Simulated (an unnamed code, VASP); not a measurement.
# FeBiO3 in VASP and in the unnamed code

```
Fe Bi O
1.0
     2.78471    1.60775    2.29756
    -2.78471    1.60775    2.29756
     0.00000   -3.21551    2.29756
Fe Bi O
1 1 3
Cartesian
  0.0000 0.0000 3.4463
  0.0000 0.0000 0.0000
  -1.3924 -0.8039 2.2976
  1.3924 -0.8039 2.2976
  0.0000 1.6078 2.2976
```

Alike in both runs: task single point; functional PBEsol; k mesh 5 × 5 × 5; occupations gaussian, width 0.05 eV; collinear spin; Hubbard terms Fe d U = 3.0 eV.

|  | VASP | unnamed code |
| --- | --- | --- |
| version | VASP 6.6.1 | unnamed code |
| potentials or method | VASP PAW PBE potentials, release 64 (Fe, Bi_d, O) | scalar-relativistic, plane waves, PAW |
| plane-wave cutoff (eV) | 520 | 420 |
| valence electrons in the cell | 41 | 49 |

The unnamed code gave:

| Item | Value |
| --- | --- |
| gap on the k mesh at the Fermi level (eV) | none |
| pressure (GPa) | -9.8 |
| largest component of the traceless stress (GPa) | 0.87 |
| net moment per atom (μB) | 0.86 |
| size of the moment on the site where the two differ most (μB) | 3.57 |

Q: Which values does VASP return?

A: gap on the k mesh at the Fermi level (eV): 0.05; pressure (GPa): -7.8; largest component of the traceless stress (GPa): 0.93; net moment per atom (μB): 1.00; size of the moment on the site where the two differ most (μB): 4.28.

The net moments differ so much that the two runs ended in different magnetic states, which moves the other rows too. Site moments also hang on the region over which each program counts them. The programs project onto different local orbitals, so the same U acts differently. A gap of «none» marks a metal or a gap that the smearing closes. The two sets of potentials don't hold the same shells in valence. The unnamed code warned: «filled_band_counts_differ_across_k_points».

Caveats: the PAW data sets were made with another functional, which shifts forces and pressure a little (VASP); spin-orbit coupling is left out, which as a rule narrows the gap of such compounds by several tenths of an eV; an odd mesh through Γ misses points on the zone boundary, where band edges often lie; a cell with one magnetic atom can't hold antiferromagnetic order, which such compounds often take. The state reached can hang on the start; a lower one may exist.

Time and hardware:

|  | VASP | unnamed code |
| --- | --- | --- |
| wall time | not given | 4.3 s |
| run on | 1 core | 4 threads |
| processor | Intel Xeon Platinum 8488C (Sapphire Rapids) | Arm Neoverse V2 |
| launch command | `mpirun -np 1 vasp_std > vasp.out` | `dft run input.yaml --threads 4 --pin off --max-ram 6144MiB --backend cpu --events-out ev --progress --plain --runs-dir out` |

Each time is that of a single run on a host shared with other jobs, which can slow it. A time includes anything else that the run computed. The unnamed code was a development build.
